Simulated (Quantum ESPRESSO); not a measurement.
A run of Quantum ESPRESSO 7.5 is set up as follows.

The input pw.in:

```
&CONTROL
  calculation = 'scf'
  prefix = 'pwscf'
  outdir = './tmp'
  pseudo_dir = './pseudo'
  tprnfor = .true.
  disk_io = 'low'
/
&SYSTEM
  ibrav = 0
  nat = 4
  ntyp = 3
  ecutwfc = 45
  ecutrho = 360
  nbnd = 35
  occupations = 'smearing'
  smearing = 'gaussian'
  degauss = 0.00367493
  nspin = 2
  starting_magnetization(1) = 0.3333
  starting_magnetization(2) = -0.0526
  starting_magnetization(3) = 0
  tot_magnetization = 4
  nosym = .true.
/
&ELECTRONS
  conv_thr = 1d-06
  electron_maxstep = 100
  mixing_beta = 0.3
  mixing_ndim = 12
  diagonalization = 'rmm-davidson'
  diago_david_ndim = 4
  startingpot = 'file'
  mixing_fixed_ns = 8
/
ATOMIC_SPECIES
Mn    54.9380 mn_pbesol_v1.5.uspp.F.UPF
Cu    63.5460 cu_pbesol_v1.2.uspp.F.UPF
O     15.9990 o_pbesol_v1.2.uspp.F.UPF
CELL_PARAMETERS angstrom
   2.7650002500   -1.4420001300    0.0000000000
   2.7650002500    1.4420001300    0.0000000000
  -1.4867101300    0.0000000000    5.7075505200
ATOMIC_POSITIONS crystal
Mn     0.0000000000    0.0000000000    0.0000000000
Cu     0.5000000000    0.5000000000    0.5000000000
O      0.4160000000    0.4160000000    0.1430000000
O      0.5840000000    0.5840000000    0.8570000000
K_POINTS automatic
4 4 2 0 0 0
HUBBARD {atomic}
U Mn-3d 2.0
U Cu-3d 2.0
```

Contents of pp_density.in:

```
&INPUTPP
  prefix = 'pwscf'
  outdir = './tmp'
  filplot = 'density.dat'
  plot_num = 0
/
&PLOT
  nfile = 1
  filepp(1) = 'density.dat'
  iflag = 3
  output_format = 6
  fileout = 'density.cube'
/
```

Contents of pp_potential.in:

```
&INPUTPP
  prefix = 'pwscf'
  outdir = './tmp'
  filplot = 'potential.dat'
  plot_num = 11
/
&PLOT
  nfile = 1
  filepp(1) = 'potential.dat'
  iflag = 3
  output_format = 6
  fileout = 'potential.cube'
/
```

The input pp_spin.in:

```
&INPUTPP
  prefix = 'pwscf'
  outdir = './tmp'
  filplot = 'spin.dat'
  plot_num = 6
/
&PLOT
  nfile = 1
  filepp(1) = 'spin.dat'
  iflag = 3
  output_format = 6
  fileout = 'spin.cube'
/
```

The input start.in:

```
&CONTROL
  calculation = 'scf'
  prefix = 'pwscf'
  outdir = './tmp'
  pseudo_dir = './pseudo'
  disk_io = 'nowf'
/
&SYSTEM
  ibrav = 0
  nat = 4
  ntyp = 3
  ecutwfc = 45
  ecutrho = 360
  nbnd = 35
  occupations = 'smearing'
  smearing = 'gaussian'
  degauss = 0.00367493
  nspin = 2
  starting_magnetization(1) = 0.3333
  starting_magnetization(2) = -0.0526
  starting_magnetization(3) = 0
  tot_magnetization = 4
  nosym = .true.
/
&ELECTRONS
  conv_thr = 1d-06
  electron_maxstep = 1
  mixing_beta = 0.3
  mixing_ndim = 12
  diagonalization = 'rmm-davidson'
  diago_david_ndim = 4
  scf_must_converge = .false.
/
ATOMIC_SPECIES
Mn    54.9380 mn_pbesol_v1.5.uspp.F.UPF
Cu    63.5460 cu_pbesol_v1.2.uspp.F.UPF
O     15.9990 o_pbesol_v1.2.uspp.F.UPF
CELL_PARAMETERS angstrom
   2.7650002500   -1.4420001300    0.0000000000
   2.7650002500    1.4420001300    0.0000000000
  -1.4867101300    0.0000000000    5.7075505200
ATOMIC_POSITIONS crystal
Mn     0.0000000000    0.0000000000    0.0000000000
Cu     0.5000000000    0.5000000000    0.5000000000
O      0.4160000000    0.4160000000    0.1430000000
O      0.5840000000    0.5840000000    0.8570000000
K_POINTS automatic
4 4 2 0 0 0
HUBBARD {atomic}
U Mn-3d 2.0
U Cu-3d 2.0
```

The input occup.txt:

```
 1.0000  0.0000  0.0000  0.0000  0.0000
 0.0000  1.0000  0.0000  0.0000  0.0000
 0.0000  0.0000  1.0000  0.0000  0.0000
 0.0000  0.0000  0.0000  1.0000  0.0000
 0.0000  0.0000  0.0000  0.0000  1.0000
 0.0000  0.0000  0.0000  0.0000  0.0000
 0.0000  0.0000  0.0000  0.0000  0.0000
 0.0000  0.0000  0.0000  0.0000  0.0000
 0.0000  0.0000  0.0000  0.0000  0.0000
 0.0000  0.0000  0.0000  0.0000  0.0000
 0.7658  0.0158 -0.1534 -0.3416 -0.1971
 0.0158  0.9989  0.0103  0.0230  0.0133
-0.1534  0.0103  0.8995 -0.2237 -0.1291
-0.3416  0.0230 -0.2237  0.5017 -0.2876
-0.1971  0.0133 -0.1291 -0.2876  0.8341
 1.0000  0.0000  0.0000  0.0000  0.0000
 0.0000  1.0000  0.0000  0.0000  0.0000
 0.0000  0.0000  1.0000  0.0000  0.0000
 0.0000  0.0000  0.0000  1.0000  0.0000
 0.0000  0.0000  0.0000  0.0000  1.0000
 0.0000  0.0000  0.0000  0.0000  0.0000
 0.0000  0.0000  0.0000  0.0000  0.0000
 0.0000  0.0000  0.0000  0.0000  0.0000
 0.0000  0.0000  0.0000  0.0000  0.0000
 0.0000  0.0000  0.0000  0.0000  0.0000
 0.0000  0.0000  0.0000  0.0000  0.0000
 0.0000  0.0000  0.0000  0.0000  0.0000
 0.0000  0.0000  0.0000  0.0000  0.0000
 0.0000  0.0000  0.0000  0.0000  0.0000
 0.0000  0.0000  0.0000  0.0000  0.0000
 0.0000  0.0000  0.0000  0.0000  0.0000
 0.0000  0.0000  0.0000  0.0000  0.0000
 0.0000  0.0000  0.0000  0.0000  0.0000
 0.0000  0.0000  0.0000  0.0000  0.0000
 0.0000  0.0000  0.0000  0.0000  0.0000
 0.0000  0.0000  0.0000  0.0000  0.0000
 0.0000  0.0000  0.0000  0.0000  0.0000
 0.0000  0.0000  0.0000  0.0000  0.0000
 0.0000  0.0000  0.0000  0.0000  0.0000
 0.0000  0.0000  0.0000  0.0000  0.0000
```

Potentials or basis: GBRV 1.5 PBEsol.

The run is started by

```bash
$ OMP_NUM_THREADS=1 pw.x -in start.in > start.out
$ cp occup.txt tmp/pwscf.save/occup.txt
$ OMP_NUM_THREADS=1 pw.x -in pw.in > pw.out
$ OMP_NUM_THREADS=1 pp.x -in pp_density.in > pp_density.out
$ OMP_NUM_THREADS=1 pp.x -in pp_potential.in > pp_potential.out
$ OMP_NUM_THREADS=1 pp.x -in pp_spin.in > pp_spin.out
```

(1) Estimate the largest force.

## Answers

(1) 6.558 eV/Å.

Caveat: the k mesh is coarse (spacing up to 0.62 Å⁻¹), so the values aren't converged; the cell's inner coordinates are idealised or old, which leaves forces on the atoms; the total moment is fixed, so each spin has its own Fermi level.

Time and hardware: the PBEsol+U single point behind this (4 atoms in its input) needed 3 min on one thread of Arm Neoverse V1. The host was shared with other jobs, which can slow a run.
